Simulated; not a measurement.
# AgAsSe2: how the settings move a single-point run

Aim: see which settings change the result for AgAsSe2, by how much, and at what cost.

Computed with an electronic-structure code (reference: DFT, PBE, plane waves, PAW, unless a step's input says otherwise).

2 further runs of the same task are left out: 2 that didn't finish.

## 1. The system as given

Symmetry: R-3m, No. 166, trigonal system. The conventional cell has a = 3.895 Å, b = 3.895 Å, c = 19.589 Å, α = 90.00°, β = 90.00°, γ = 120.00°. Ag (site symmetry -3m) is surrounded by 6 Se at 2.83 Å. As (site symmetry -3m) is surrounded by 6 Se at 2.73 Å. Around Se (site symmetry 3m) lie 3 As at 2.73 Å and 3 Ag at 2.83 Å.

Coordinates:

```xyz
4
Lattice="1.9474 1.1243 6.5298 -1.9474 1.1243 6.5298 0.0000 -2.2486 6.5298" Properties=species:S:1:pos:R:3 pbc="T T T"
Ag    0.0000    0.0000    9.7947
As    0.0000    0.0000    0.0000
Se    0.0000    0.0000    4.9854
Se    0.0000    0.0000   14.6041
```

## 2. The reference run

Contents of input.yaml:

```yaml
crystal:
  lattice:
    - [1.9473689274, 1.1243139744, 6.5298264522]
    - [-1.9473689274, 1.1243139744, 6.5298264522]
    - [0.0, -2.2486279489, 6.5298264522]
  atoms:
    - { symbol: Ag, position: [0.5, 0.5, 0.5] }
    - { symbol: As, position: [0.0, 0.0, 0.0] }
    - { symbol: Se, position: [0.2544947237, 0.2544947237, 0.2544947237] }
    - { symbol: Se, position: [0.7455052763, 0.7455052763, 0.7455052763] }
kpoints:
  mp_grid: { grid: [6, 6, 6] }
hamiltonian:
  xc: pbe
scf:
  occupations: { method: fermi_dirac, width: 0.02 }
  n_extra_bands: 5
output:
  forces: true
  stress: true
  eigenvalues: true
```

Run with:

```
$ dft run input.yaml --threads 4 --pin off --max-ram 3686MiB --backend cpu --events-out ev --progress --plain --runs-dir out
```

Excerpt of the output:

```text
[...]
Basis set: ecut = 420 eV, 1725 PW (Γ), FFT grids on a1−a3, a2−a3, a3, exchange–correlation on 54×54×96 points (8 copies of the dense FFT grid, shifted against one another)
[...]
k-points: 32 of 216
[...]
SCF iter   1: F=—  HF=-23385.090951 eV  |F-HF|=—  |Δ(HF+E_count)|=         —  Δρ=2.18e-3  dr2=8.65e-3  ethr=1.77e-3  ⟨swp⟩=5.6  Hψ=4142  notcnv=0
preconditioner: auto → LDOS  [metal: Δε(μ)=0.023 eV  Ē_g=8.644 eV  σ=0.020 eV  W_gap=0.27  n_scr=28 (ndim 8)  ℏωp=21.2 eV  f_vac=0.017  D(μ)=1.47/eV (n_scr^D=2)  β→1.0]
SCF iter   2: F=—  HF=-23385.091833 eV  |F-HF|=—  |Δ(HF+E_count)|=   8.82e-4  Δρ=1.60e-3  dr2=2.65e-3  ethr=1.31e-5  ⟨swp⟩=2.2  Hψ=2044  notcnv=0  defer=22
[...]
SCF iter   5: F=—  HF=-23385.091210 eV  |F-HF|=—  |Δ(HF+E_count)|=   6.91e-8  Δρ=2.30e-5  dr2=5.70e-7  ethr=7.33e-9  ⟨swp⟩=2.9  Hψ=2237  notcnv=0  defer=22
SCF iter   6: F=-23385.091210 eV  HF=-23385.091210 eV  |F-HF|=8.15e-10  |Δ(HF+E_count)|=   5.53e-8  Δρ=3.98e-6  dr2=1.77e-8  ethr=1.52e-10  ⟨swp⟩=6.8  Hψ=5269  notcnv=0
[...]
SCF converged after 6 iterations
Free energy (F): -23385.091210 eV
[...]
E sigma→0 (E₀):  -23385.090121 eV
[...]
Fermi energy:    11.028866 eV
[...]
  P = ⅓ Tr σ = 1.3857 GPa (13.857 kbar)
[...]
```

It took 2.5 s on 4 threads of an Arm CPU, shared host; peak memory 0.46 GiB.

## 3. Changing settings: occupations.width 0.5

Edit input.yaml of step 2 so:

```diff
@@ -15,3 +15,3 @@
 scf:
-  occupations: { method: fermi_dirac, width: 0.02 }
+  occupations: { method: fermi_dirac, width: 0.5 }
   n_extra_bands: 5
```

Run with:

```
$ dft run input.yaml --threads 4 --pin off --max-ram 3686MiB --backend cpu --events-out ev --progress --plain --runs-dir out
```

The program printed:

```text
Warning: RAYON_NUM_THREADS=4 ignored (pool sized by the plan → 4); use --threads N
basis.fft_grid_basis auto: the FFT boxes are laid along the combinations [[1, 0, -1], [0, 1, -1], [0, 0, 1]] of the cell's own vectors, 3.895, 3.895 and 6.906 Å long. The dense box has 27×27×48 points. Along the cell's own vectors, as sized, it would have 48×48×48, 3.16 times as many. Of the 12 symmetry operations that the crystal satisfies within crystal.symmetry.tolerance (time reversal apart; of a slab, those that keep its plane) the dense box along the cell's own vectors carries 12, and the one as laid loses 8 of those. basis.fft_grid_basis: typed keeps the cell's own vectors: state it where this run's energies or levels are differenced outside the engine with another run's, or held beside a run that keeps those vectors.
scf.n_extra_bands = 5 over 33 filled bands (N_el = 66.0): the run solves 38 bands
Engine: dft, aarch64-unknown-linux-gnu
Pseudopotentials: kind: paw
Pseudopotential: Ag, paw, valence charge 19, recommended cutoff 420 eV (normal), Ag.paw
Pseudopotential: As, paw, valence charge 15, recommended cutoff 420 eV (normal), As.paw
Pseudopotential: Se, paw, valence charge 16, recommended cutoff 420 eV (normal), Se.paw
Functional definition: PBE
  parameter kappa = 0.804
  parameter beta = 0.06672455060314922
  exchange = pbe_x(kappa = kappa, mu = beta*pi^2/3)
  correlation = pbe_c(beta = beta)
Crystal: 4 atoms, lattice volume = 85.781 Å³
Basis set: ecut = 420 eV, 1725 PW (Γ), FFT grids on a1−a3, a2−a3, a3, exchange–correlation on 54×54×96 points (8 copies of the dense FFT grid, shifted against one another)
Bands: 38, of which v1, the nominal top of the filled ones, is band 33 counted from 1 (32 counted from 0)
Symmetry: 12 space group operations
Space group: R-3m (ITA 166), of the structure as read, at distance tolerance 4.4e-5 Å
k-points: 32 of 216
Non-local potential: Ag, projectors of the file, l = 0: 3, l = 1: 2, l = 2: 2, l = 3: 1
Non-local potential: As, projectors of the file, l = 0: 2, l = 1: 2, l = 2: 3, l = 3: 1
Non-local potential: Se, projectors of the file, l = 0: 2, l = 1: 2, l = 2: 3, l = 3: 1
PAW form: soft (Blöchl's): semilocal exchange-correlation on the pseudo side does not see the compensation charge
PAW one-centre angular grid: Ag, 590 points (default); XC on 64 Gauss nodes
PAW one-centre angular grid: As, 590 points (default); XC on 64 Gauss nodes
PAW one-centre angular grid: Se, 590 points (default); XC on 64 Gauss nodes
Initial density: superposition of atomic densities (neutral atoms: chi_scale 0, normalization atom), corrected by the library's trained network
Initial wavefunctions: pseudopotential atomic-orbital guess
Functional: x = pbe(κ = 0.804, μ = 0.2195149727645171), c = pbe(β = 0.06672455060314922)
SCF iter   1: F=—  HF=-23385.601514 eV  |F-HF|=—  |Δ(HF+E_count)|=         —  Δρ=4.82e-3  dr2=3.38e-2  ethr=1.77e-3  ⟨swp⟩=5.0  Hψ=3837  notcnv=0
preconditioner: auto → LDOS  [metal: Δε(μ)=0.163 eV  Ē_g=8.657 eV  σ=0.500 eV  W_gap=0.08  n_scr=28 (ndim 8)  ℏωp=21.2 eV  f_vac=0.017  D(μ)=1.40/eV (n_scr^D=2)  β→1.0]
SCF iter   2: F=—  HF=-23385.597161 eV  |F-HF|=—  |Δ(HF+E_count)|=   4.35e-3  Δρ=2.62e-3  dr2=5.35e-3  ethr=5.11e-5  ⟨swp⟩=2.0  Hψ=1869  notcnv=0
SCF iter   3: F=—  HF=-23385.596023 eV  |F-HF|=—  |Δ(HF+E_count)|=   1.14e-3  Δρ=1.24e-3  dr2=1.08e-3  ethr=8.11e-6  ⟨swp⟩=2.0  Hψ=2279  notcnv=0
SCF iter   4: F=—  HF=-23385.595718 eV  |F-HF|=—  |Δ(HF+E_count)|=   3.05e-4  Δρ=2.29e-4  dr2=4.33e-5  ethr=1.63e-6  ⟨swp⟩=2.0  Hψ=2211  notcnv=0
SCF iter   5: F=—  HF=-23385.595686 eV  |F-HF|=—  |Δ(HF+E_count)|=   3.14e-5  Δρ=3.42e-5  dr2=1.56e-6  ethr=6.57e-8  ⟨swp⟩=2.0  Hψ=2276  notcnv=0
SCF iter   6: F=-23385.595686 eV  HF=-23385.595686 eV  |F-HF|=1.33e-8  |Δ(HF+E_count)|=   2.89e-7  Δρ=4.45e-6  dr2=1.03e-8  ethr=1.52e-10  ⟨swp⟩=3.1  Hψ=5271  notcnv=0
SCF 1 converged in 6 iterations: F = -23385.595686 eV  dr2 = 1.03e-8
SCF converged after 6 iterations
Free energy (F): -23385.595686 eV
Harris-Foulkes:  -23385.595686 eV  (|F-HF|=1.33e-8)
Internal energy: -23384.372165 eV  (E = F + TS)
E sigma→0 (E₀):  -23384.983925 eV
Entropy (-TS):   -1.223521 eV (-305.880 meV/atom)
Fermi energy:    11.184033 eV
--- Per-component energies (eV) ---
  E_band       = -1259.990729
  E_kinetic    = 864.967193
  E_local      = -8687.381962  (includes V_loc(G=0)·N_el)
  E_nonlocal   = -1779.025715
  E_hartree    = 4296.832454
  E_xc         = -471.148050
  E_vxc        = -508.605991  (∫ρ·V_xc dr)
  E_paw        = -9560.844908  (= ΣΔE_a)
  E_vpaw       = 256.390432  (= ΣTr[D̂ρ^β])
  E_aug_tail   = -0.000878  (compensation charges beyond the density's cutoff)
  E_ewald      = -8047.770299
  E_smearing   = -1.223521  (= −TS)
  E_closure    = 0.000000  (closes the sum)
  Σ components = -23385.595686   (vs F -23385.595686, Δ=0.00e0)
--- Forces (eV/Å), atoms counted from 1 ---
  atom   1  Ag    -0.00000000     0.00000000     0.00000000
  atom   2  As     0.00000000     0.00000000     0.00000000
  atom   3  Se    -0.00000000     0.00000000    -0.23272075
  atom   4  Se    -0.00000000    -0.00000000     0.23272075
  max |Σ_I F_I| component: 9.25e-18 eV/Å
--- Stress (GPa, compression-positive) ---
        2.133931       0.000000       0.000000
        0.000000       2.133931       0.000000
        0.000000       0.000000       1.504385
  P = ⅓ Tr σ = 1.9241 GPa (19.241 kbar)
--- Band table (eV; the first three rows and the last of 32) ---
  k-point 0: bands = ["-80.4824", "-43.9909", "-43.9741", "-43.9741", "-36.9609", "-36.9609", "-36.9607", "-36.9607", "-36.9596", "-36.9596", "-36.9595", "-36.9594", "-36.9593", "-36.9593", "-25.3716", "-25.3716", "-25.3667", "-25.3667", "-25.3664", "-4.0561", "-2.2185", "1.5118", "6.4521", "6.4521", "6.6652", "7.1179", "7.1179", "8.2531", "8.6991", "8.6991", "8.9210", "10.1584", "10.1584", "11.5528", "12.2329", "12.2329", "14.7645", "17.8856"]
  k-point 1: bands = ["-80.4824", "-43.9909", "-43.9747", "-43.9743", "-36.9609", "-36.9608", "-36.9608", "-36.9607", "-36.9596", "-36.9595", "-36.9595", "-36.9594", "-36.9593", "-36.9593", "-25.3716", "-25.3711", "-25.3670", "-25.3668", "-25.3661", "-3.7830", "-2.1214", "1.4244", "6.0697", "6.4298", "6.4313", "6.9778", "7.0758", "7.2954", "8.2097", "8.4849", "9.0335", "9.7843", "10.5436", "11.4728", "12.9314", "13.1205", "15.7243", "16.8736"]
  k-point 2: bands = ["-80.4824", "-43.9907", "-43.9758", "-43.9746", "-36.9609", "-36.9608", "-36.9608", "-36.9606", "-36.9596", "-36.9595", "-36.9594", "-36.9593", "-36.9592", "-36.9592", "-25.3718", "-25.3702", "-25.3675", "-25.3669", "-25.3656", "-3.0414", "-1.9467", "0.8377", "5.4369", "5.8703", "6.2283", "6.6533", "7.1382", "7.2111", "7.5164", "8.1992", "8.9752", "9.1903", "9.8920", "11.8761", "13.7229", "13.8745", "16.0460", "16.1211"]
  k-point 31: bands = ["-80.4824", "-43.9909", "-43.9741", "-43.9741", "-36.9608", "-36.9608", "-36.9607", "-36.9607", "-36.9596", "-36.9596", "-36.9594", "-36.9594", "-36.9594", "-36.9594", "-25.3716", "-25.3716", "-25.3667", "-25.3667", "-25.3664", "-3.9014", "-2.5833", "2.0786", "6.0813", "6.4452", "6.4452", "7.1131", "7.1131", "7.7564", "9.1216", "9.1216", "9.4179", "9.4179", "9.8765", "11.0549", "12.8631", "12.8631", "16.1074", "16.3052"]
```

Run time: 1.9 s. Hardware: 4 threads of an Arm CPU, shared host; peak memory 0.46 GiB.


## 4. Changing settings: preconditioner kerker

Edit input.yaml of step 2 so:

```diff
@@ -17,2 +17,3 @@
   n_extra_bands: 5
+  mixing: { preconditioner: kerker }
 output:
```

Run with:

```
$ dft run input.yaml --threads 4 --pin off --max-ram 3686MiB --backend cpu --events-out ev --progress --plain --runs-dir out
```

The program printed:

```text
Warning: RAYON_NUM_THREADS=4 ignored (pool sized by the plan → 4); use --threads N
basis.fft_grid_basis auto: the FFT boxes are laid along the combinations [[1, 0, -1], [0, 1, -1], [0, 0, 1]] of the cell's own vectors, 3.895, 3.895 and 6.906 Å long. The dense box has 27×27×48 points. Along the cell's own vectors, as sized, it would have 48×48×48, 3.16 times as many. Of the 12 symmetry operations that the crystal satisfies within crystal.symmetry.tolerance (time reversal apart; of a slab, those that keep its plane) the dense box along the cell's own vectors carries 12, and the one as laid loses 8 of those. basis.fft_grid_basis: typed keeps the cell's own vectors: state it where this run's energies or levels are differenced outside the engine with another run's, or held beside a run that keeps those vectors.
scf.n_extra_bands = 5 over 33 filled bands (N_el = 66.0): the run solves 38 bands
Engine: dft, aarch64-unknown-linux-gnu
Pseudopotentials: kind: paw
Pseudopotential: Ag, paw, valence charge 19, recommended cutoff 420 eV (normal), Ag.paw
Pseudopotential: As, paw, valence charge 15, recommended cutoff 420 eV (normal), As.paw
Pseudopotential: Se, paw, valence charge 16, recommended cutoff 420 eV (normal), Se.paw
Functional definition: PBE
  parameter kappa = 0.804
  parameter beta = 0.06672455060314922
  exchange = pbe_x(kappa = kappa, mu = beta*pi^2/3)
  correlation = pbe_c(beta = beta)
Crystal: 4 atoms, lattice volume = 85.781 Å³
Basis set: ecut = 420 eV, 1725 PW (Γ), FFT grids on a1−a3, a2−a3, a3, exchange–correlation on 54×54×96 points (8 copies of the dense FFT grid, shifted against one another)
Bands: 38, of which v1, the nominal top of the filled ones, is band 33 counted from 1 (32 counted from 0)
Symmetry: 12 space group operations
Space group: R-3m (ITA 166), of the structure as read, at distance tolerance 4.4e-5 Å
k-points: 32 of 216
Non-local potential: Ag, projectors of the file, l = 0: 3, l = 1: 2, l = 2: 2, l = 3: 1
Non-local potential: As, projectors of the file, l = 0: 2, l = 1: 2, l = 2: 3, l = 3: 1
Non-local potential: Se, projectors of the file, l = 0: 2, l = 1: 2, l = 2: 3, l = 3: 1
PAW form: soft (Blöchl's): semilocal exchange-correlation on the pseudo side does not see the compensation charge
PAW one-centre angular grid: Ag, 590 points (default); XC on 64 Gauss nodes
PAW one-centre angular grid: As, 590 points (default); XC on 64 Gauss nodes
PAW one-centre angular grid: Se, 590 points (default); XC on 64 Gauss nodes
Initial density: superposition of atomic densities (neutral atoms: chi_scale 0, normalization atom), corrected by the library's trained network
Initial wavefunctions: pseudopotential atomic-orbital guess
Functional: x = pbe(κ = 0.804, μ = 0.2195149727645171), c = pbe(β = 0.06672455060314922)
SCF iter   1: F=—  HF=-23385.090951 eV  |F-HF|=—  |Δ(HF+E_count)|=         —  Δρ=2.18e-3  dr2=8.65e-3  ethr=1.77e-3  ⟨swp⟩=5.6  Hψ=4142  notcnv=0
SCF iter   2: F=—  HF=-23385.091375 eV  |F-HF|=—  |Δ(HF+E_count)|=   4.24e-4  Δρ=8.36e-4  dr2=1.78e-3  ethr=1.31e-5  ⟨swp⟩=2.0  Hψ=1930  notcnv=0  defer=22
SCF iter   3: F=—  HF=-23385.091281 eV  |F-HF|=—  |Δ(HF+E_count)|=   9.42e-5  Δρ=3.88e-4  dr2=5.13e-4  ethr=2.70e-6  ⟨swp⟩=1.4  Hψ=1211  notcnv=0  defer=22
SCF iter   4: F=—  HF=-23385.091226 eV  |F-HF|=—  |Δ(HF+E_count)|=   5.51e-5  Δρ=1.51e-4  dr2=4.95e-5  ethr=7.77e-7  ⟨swp⟩=2.0  Hψ=1356  notcnv=0  defer=22
SCF iter   5: F=—  HF=-23385.091210 eV  |F-HF|=—  |Δ(HF+E_count)|=   1.58e-5  Δρ=7.72e-5  dr2=1.31e-5  ethr=7.49e-8  ⟨swp⟩=2.1  Hψ=1841  notcnv=0  defer=22
SCF iter   6: F=—  HF=-23385.091209 eV  |F-HF|=—  |Δ(HF+E_count)|=   8.62e-7  Δρ=3.70e-5  dr2=1.75e-6  ethr=1.99e-8  ⟨swp⟩=2.0  Hψ=1819  notcnv=0  defer=22
SCF iter   7: F=—  HF=-23385.091210 eV  |F-HF|=—  |Δ(HF+E_count)|=   5.82e-7  Δρ=8.87e-6  dr2=1.03e-7  ethr=2.65e-9  ⟨swp⟩=2.0  Hψ=1620  notcnv=0  defer=22
SCF iter   8: F=-23385.091210 eV  HF=-23385.091210 eV  |F-HF|=4.20e-9  |Δ(HF+E_count)|=   3.52e-8  Δρ=3.25e-6  dr2=1.43e-8  ethr=1.52e-10  ⟨swp⟩=6.3  Hψ=4907  notcnv=0
SCF 1 converged in 8 iterations: F = -23385.091210 eV  dr2 = 1.43e-8
SCF converged after 8 iterations
Free energy (F): -23385.091210 eV
Harris-Foulkes:  -23385.091210 eV  (|F-HF|=4.20e-9)
Internal energy: -23385.089032 eV  (E = F + TS)
E sigma→0 (E₀):  -23385.090121 eV
Entropy (-TS):   -0.002178 eV (-0.545 meV/atom)
Fermi energy:    11.028950 eV
--- Per-component energies (eV) ---
  E_band       = -1257.534954
  E_kinetic    = 865.203398
  E_local      = -8691.200707  (includes V_loc(G=0)·N_el)
  E_nonlocal   = -1779.011074
  E_hartree    = 4299.919564
  E_xc         = -471.303247
  E_vxc        = -508.790318  (∫ρ·V_xc dr)
  E_paw        = -9560.925789  (= ΣΔE_a)
  E_vpaw       = 256.419834  (= ΣTr[D̂ρ^β])
  E_aug_tail   = -0.000878  (compensation charges beyond the density's cutoff)
  E_ewald      = -8047.770299
  E_smearing   = -0.002178  (= −TS)
  E_closure    = -0.000000  (closes the sum)
  Σ components = -23385.091210   (vs F -23385.091210, Δ=0.00e0)
--- Forces (eV/Å), atoms counted from 1 ---
  atom   1  Ag    -0.00000000     0.00000000     0.00000000
  atom   2  As    -0.00000000     0.00000000    -0.00000000
  atom   3  Se     0.00000000     0.00000000    -0.05360922
  atom   4  Se     0.00000000    -0.00000000     0.05360922
  max |Σ_I F_I| component: 1.50e-30 eV/Å
--- Stress (GPa, compression-positive) ---
        1.536371       0.000000       0.000000
        0.000000       1.536371       0.000000
        0.000000       0.000000       1.084499
  P = ⅓ Tr σ = 1.3857 GPa (13.857 kbar)
--- Band table (eV; the first three rows and the last of 32) ---
  k-point 0: bands = ["-80.3123", "-43.8290", "-43.8147", "-43.8147", "-36.8430", "-36.8430", "-36.8427", "-36.8427", "-36.8426", "-36.8425", "-36.8396", "-36.8396", "-36.8395", "-36.8395", "-25.5665", "-25.5665", "-25.5658", "-25.5645", "-25.5645", "-4.0487", "-2.1557", "1.4837", "6.5605", "6.5605", "6.7508", "7.2361", "7.2361", "8.2985", "8.6914", "8.6914", "8.9388", "10.2195", "10.2195", "11.5318", "12.2153", "12.2153", "14.7961", "17.8866"]
  k-point 1: bands = ["-80.3122", "-43.8290", "-43.8152", "-43.8148", "-36.8430", "-36.8430", "-36.8428", "-36.8427", "-36.8425", "-36.8424", "-36.8396", "-36.8395", "-36.8395", "-36.8394", "-25.5665", "-25.5661", "-25.5656", "-25.5648", "-25.5646", "-3.7730", "-2.0568", "1.3875", "6.1178", "6.5033", "6.5305", "7.0879", "7.1872", "7.3851", "8.2521", "8.4901", "9.0626", "9.8434", "10.5826", "11.4501", "12.9181", "13.1143", "15.7476", "16.8754"]
  k-point 2: bands = ["-80.3122", "-43.8289", "-43.8164", "-43.8151", "-36.8430", "-36.8430", "-36.8429", "-36.8427", "-36.8424", "-36.8423", "-36.8395", "-36.8395", "-36.8393", "-36.8392", "-25.5668", "-25.5653", "-25.5653", "-25.5650", "-25.5646", "-3.0201", "-1.8796", "0.7808", "5.4513", "5.9170", "6.3049", "6.7412", "7.2444", "7.3256", "7.6106", "8.2262", "9.0162", "9.2456", "9.9283", "11.8684", "13.7148", "13.8679", "16.0604", "16.1473"]
  k-point 31: bands = ["-80.3123", "-43.8290", "-43.8147", "-43.8147", "-36.8429", "-36.8429", "-36.8429", "-36.8429", "-36.8426", "-36.8425", "-36.8395", "-36.8395", "-36.8395", "-36.8395", "-25.5665", "-25.5665", "-25.5658", "-25.5645", "-25.5645", "-3.8993", "-2.5206", "2.0495", "6.1479", "6.5505", "6.5505", "7.2310", "7.2310", "7.8433", "9.1138", "9.1138", "9.4654", "9.4654", "9.8900", "11.0090", "12.8628", "12.8628", "16.1329", "16.3563"]
```

Run time: 1.9 s. Hardware: 4 threads of an Arm CPU, shared host; peak memory 0.45 GiB.

With the changed mixing the energy agrees within 0.5 meV/atom. Cost: 8 SCF cycles against 6.

[end of part 1 of 2]
